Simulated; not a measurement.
# Energy landscape near a HBr structure

The calculation used DFT PBE, scalar-relativistic, plane waves, PAW.

Plane waves to 420 eV, a k mesh through Γ of 12×12×12 on the computed 2-atom cell and Gaussian smearing (0.10 eV); no spin polarisation.

Reference cell:

```yaml
crystal:
  lattice:
    - [0.00000, 2.82000, 3.03150]
    - [2.77750, 0.00000, 3.03150]
    - [2.77750, 2.82000, 0.00000]
  atoms:
    - { symbol: H, position: [0.00000, 0.00000, 0.00000] }
    - { symbol: Br, position: [0.50000, 0.50000, 0.50000] }
```

Each variant moves atoms of this cell by the vectors given, if any (Å), and then applies a symmetric strain (tensor components, Cartesian axes). The reference cell isn't relaxed at this level. Energies are per atom at zero smearing, counted from the lowest variant. Pressure is positive in compression.

1. strain (xx yy zz yz xz xy, %) 4.33 3.77 2.55 0.00 0.00 0.00; moves: H1 (0.000, -0.030, 0.000); Br2 (0.000, 0.030, 0.000)
2. strain (xx yy zz yz xz xy, %) 2.56 -7.52 0.40 0.00 0.00 0.00
3. strain (xx yy zz yz xz xy, %) 3.40 -4.50 -0.69 1.20 0.00 0.00; moves: H1 (0.000, 0.202, -0.147); Br2 (0.000, -0.202, 0.147)
4. strain (xx yy zz yz xz xy, %) 0.64 -0.16 3.24 0.00 0.00 0.00

```json
{"result": "A", "ΔE (meV/atom)": "356.8", "P (GPa)": "-6.65", "largest force (eV/Å)": "0.22", "gap on mesh (eV)": "0"}
{"result": "B", "ΔE (meV/atom)": "150.0", "P (GPa)": "-7.22", "largest force (eV/Å)": "0.00", "gap on mesh (eV)": "0"}
{"result": "C", "ΔE (meV/atom)": "0.0", "P (GPa)": "-7.38", "largest force (eV/Å)": "1.78", "gap on mesh (eV)": "0.25"}
{"result": "D", "ΔE (meV/atom)": "264.4", "P (GPa)": "-6.98", "largest force (eV/Å)": "0.00", "gap on mesh (eV)": "0"}
```

**Question.** Which variant gave which result?

**Answer.** A is 1, B is 2, C is 3, D is 4.

Cost: 4 timed runs behind this (PBE single point; inputs of 2 atoms) took 4.9 to 12 s of wall time each, on one thread (processor not recorded). The program was a development build.
